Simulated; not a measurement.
CuPd:

```
CELL_PARAMETERS angstrom
1.35458 0.78207 4.21895
-1.35458 0.78207 4.21895
0.00000 -1.56413 4.21895
ATOMIC_POSITIONS crystal
Pd 0.50000 0.50000 0.50000
Cu 0.00000 0.00000 0.00000
```

The cell comes from a database or a generator and needn't be the stable form of this composition.

Below is the output of the program for this cell. Logs are shortened: lines on timing, memory, paths and dates and some standing lists are left out, and cuts for length are marked.

```text
Warning: RAYON_NUM_THREADS=2 ignored (pool sized by the plan → 2); use --threads N
basis.fft_grid_basis auto: the FFT boxes are laid along the combinations [[1, 0, -1], [0, 1, -1], [0, 0, 1]] of the cell's own vectors, 2.709, 2.709 and 4.500 Å long. The dense box has 20×20×32 points. Along the cell's own vectors, as sized, it would have 32×32×32, 2.56 times as many. Of the 12 symmetry operations that the crystal satisfies within crystal.symmetry.tolerance (time reversal apart; of a slab, those that keep its plane) the dense box along the cell's own vectors carries 12, and the one as laid loses 8 of those. basis.fft_grid_basis: typed keeps the cell's own vectors: state it where this run's energies or levels are differenced outside the engine with another run's, or held beside a run that keeps those vectors.
Engine: dft, aarch64-unknown-linux-gnu
Pseudopotentials: kind: paw
Pseudopotential: Pd, paw, valence charge 18, recommended cutoff 420 eV (normal), Pd.paw
Pseudopotential: Cu, paw, valence charge 19, recommended cutoff 420 eV (normal), Cu.paw
Functional definition: PBEsol
  exchange = pbesol_x
  correlation = pbesol_c
Crystal: 2 atoms, lattice volume = 26.817 Å³
Basis set: ecut = 420 eV, 537 PW (Γ), FFT grids on a1−a3, a2−a3, a3, exchange–correlation on 40×40×64 points (8 copies of the dense FFT grid, shifted against one another)
Bands: 23, of which v1, the nominal top of the filled ones, is band 19 counted from 1 (18 counted from 0)
Symmetry: 12 space group operations
Space group: R-3m (ITA 166), of the structure as read, at distance tolerance 3.0e-5 Å
k-points: 146 of 1331
Non-local potential: Pd, projectors of the file, l = 0: 2, l = 1: 2, l = 2: 2, l = 3: 1
Non-local potential: Cu, projectors of the file, l = 0: 3, l = 1: 2, l = 2: 3, l = 3: 1
PAW form: soft (Blöchl's): semilocal exchange-correlation on the pseudo side does not see the compensation charge
PAW frozen core: Pd, regenerated for the run's functional, and the local potential with it (the file was generated under x = pbe(κ = 0.804, μ = 0.2195149727645171), c = pbe(β = 0.06672455060314922))
PAW frozen core: Cu, regenerated for the run's functional, and the local potential with it (the file was generated under x = pbe(κ = 0.804, μ = 0.2195149727645171), c = pbe(β = 0.06672455060314922))
PAW one-centre angular grid: Pd, 590 points (default); XC on 64 Gauss nodes
PAW one-centre angular grid: Cu, 590 points (default); XC on 64 Gauss nodes
Initial density: superposition of atomic densities (neutral atoms: chi_scale 0, normalization atom), corrected by the library's trained network
Initial wavefunctions: pseudopotential atomic-orbital guess
[... 73 lines left out ...]
--- Per-component energies (eV) ---
  E_band       = -468.871713
  E_kinetic    = 815.393796
  E_local      = -5801.402145  (includes V_loc(G=0)·N_el)
  E_nonlocal   = 612.920653
  E_hartree    = 2507.249684
  E_xc         = -257.232175
  E_vxc        = -327.265611  (∫ρ·V_xc dr)
  E_paw        = -5313.295782  (= ΣΔE_a)
  E_vpaw       = -783.018153  (= ΣTr[D̂ρ^β])
  E_aug_tail   = 0.000406  (compensation charges beyond the density's cutoff)
  E_ewald      = -6059.736249
  E_core_change = 0.508726  (= ΣΔE_core)
  E_smearing   = -0.005668  (= −TS)
  E_closure    = -0.000000  (closes the sum)
  Σ components = -13495.598753   (vs F -13495.598753, Δ=0.00e0)
--- Forces (eV/Å), atoms counted from 1 ---
  atom   1  Pd    -0.00000000     0.00000000     0.00000000
  atom   2  Cu    -0.00000000     0.00000000    -0.00000000
  max |Σ_I F_I| component: 1.68e-29 eV/Å
--- Stress (GPa, compression-positive) ---
        2.023764      -0.000000      -0.000000
       -0.000000       2.023764      -0.000000
        0.000000      -0.000000       2.025028
  P = ⅓ Tr σ = 2.0242 GPa (20.242 kbar)
--- Band table (eV; the first three rows and the last of 146) ---
  k-point 0: bands = ["-92.9092", "-65.4524", "-50.4680", "-50.4016", "-50.4016", "-31.1475", "-31.0006", "-31.0006", "10.4330", "13.4038", "15.6179", "15.6179", "16.1480", "16.1480", "16.3158", "17.2063", "17.2063", "18.3489", "18.3489", "19.2256", "25.3851", "35.9866", "38.5675"]
  k-point 1: bands = ["-92.9089", "-65.4481", "-50.4675", "-50.4055", "-50.4026", "-31.1429", "-31.0356", "-31.0091", "10.7030", "13.6012", "15.4933", "15.7787", "16.0305", "16.2125", "16.3685", "17.1185", "17.2401", "17.4472", "18.2822", "20.3743", "25.4849", "35.8254", "37.0447"]
  k-point 2: bands = ["-92.9078", "-65.4365", "-50.4662", "-50.4159", "-50.4052", "-31.1307", "-31.1290", "-31.0317", "11.4678", "14.0769", "15.2427", "15.6451", "16.1529", "16.4311", "16.4728", "16.5834", "17.0237", "17.3776", "18.1024", "21.8994", "25.9014", "32.7806", "36.4863"]
  k-point 145: bands = ["-92.9088", "-65.4482", "-50.4669", "-50.4055", "-50.4026", "-31.1457", "-31.0357", "-31.0092", "12.6220", "12.8823", "15.4243", "15.6125", "16.0917", "16.1866", "16.4786", "16.5633", "16.9537", "17.1122", "17.7516", "17.9770", "32.5615", "34.8857", "36.1757"]
--- Relaxed structure (4 steps of the walk, 4 accepted, 1 SCFs on fresh bases) ---
  F+E_penalty+E_count = -13495.59875303 eV   max|allowed force component| = 8.415e-30 eV/Å   (the final SCF, on the basis selected at the relaxed cell)
  cell:  # Å, volume = 25.9291 Å³
    - [1.336249425803812, 0.7714839656757536, 4.192007249900067]
    - [-1.336249425803812, 0.7714839656757536, 4.192007249900067]
    - [-3.6085884192944216e-35, -1.5429679314011873, 4.192007249890925]
  atoms:
    - { symbol: Pd, position: [0.49999999999999994, 0.49999999999999994, 0.5] }
    - { symbol: Cu, position: [5.156367666312942e-36, 5.156367666312942e-36, 5.156367666148112e-36] }
```

What input gives this log?

Relaxation of cell and atoms with PBEsol, no spin polarisation. The files as run (others can give the same):

input.yaml
```yaml
crystal:
  lattice:
    - [1.3545766024, 0.782065166, 4.2189548006]
    - [-1.3545766024, 0.782065166, 4.2189548006]
    - [0.0, -1.5641303321, 4.2189548006]
  atoms:
    - { symbol: Pd, position: [0.5, 0.5, 0.5] }
    - { symbol: Cu, position: [0.0, 0.0, 0.0] }
hamiltonian:
  xc: pbesol
  pseudopotentials: { kind: paw }
kpoints:
  mp_grid: { grid: [11, 11, 11] }
scf:
  occupations: { method: fermi_dirac, width: 0.05 }
output:
  forces: true
  stress: true
  eigenvalues: true
relax:
  f_tol: 0.01
  max_steps: 40
  cell: { stress_tol: 0.05, p_target: 2.0 }
```

Potentials or basis: built-in PAW.
Launch:
```console
$ dft run input.yaml --threads 2 --pin off --max-ram 5632MiB --backend cpu --events-out ev --progress --plain --runs-dir out
```

Caveat: the plane-wave basis is chosen anew once the cell has moved, so the energies of steps on either side of that aren't comparable; the PAW data sets come from PBE, with cores solved anew for the run's functional, which leaves a small shift of forces and pressure.

The PBEsol cell relaxation behind this (2 atoms in its input) took 13 s on 2 threads of Arm Neoverse V2, with a peak memory of 0.38 GiB. The host was shared, so the time is rough. The program was a development build.
